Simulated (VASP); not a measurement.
Input of a VASP 6.6.1 run:

INCAR

```
SYSTEM = CuPt
PREC = Accurate ; ENCUT = 520
EDIFF = 1E-6 ; ISMEAR = 1
SIGMA = 0.1 ; LREAL = .False.
LASPH = .True. ; NELM = 80
ALGO = Normal ; ISIF = 2
LWAVE = .False. ; LCHARG = .False.
METAGGA = TPSS ; LMIXTAU = .True.
```

File KPOINTS:

```
regular mesh
0
Monkhorst
  11 11 11
  0 0 0
```

Contents of POSCAR:

```
CuPt
1.0
    1.3622969706      0.7865225227      4.2444549900
   -1.3622969706      0.7865225227      4.2444549900
    0.0000000000     -1.5730450454      4.2444549900
Pt Cu
1 1
Direct
    0.5000000000      0.5000000000      0.5000000000
    0.0000000000      0.0000000000      0.0000000000
```

Potentials or basis: VASP PAW PBE potentials, release 64 (Pt, Cu).

The run is started by

```sh
$ cat potpaw_PBE.64/Pt/POTCAR potpaw_PBE.64/Cu/POTCAR > POTCAR
$ mpirun -np 1 vasp_std > vasp.out
```

Problem. Predict the pressure.

Solution. 0.0 GPa.

Stress tensor (GPa, compression positive):
```
-0.06  0.00  0.00
 0.00 -0.06  0.00
 0.00  0.00  0.11
```

Caveat: the PAW data sets were made with another functional, which shifts forces and pressure a little. Spin-orbit coupling is left out, which matters for the levels of Pt.

The TPSS single point behind this (2 atoms in its input) took 7.5 min of wall time on one MPI rank of AMD EPYC 9R45 (Zen 5). The host was shared with other jobs.
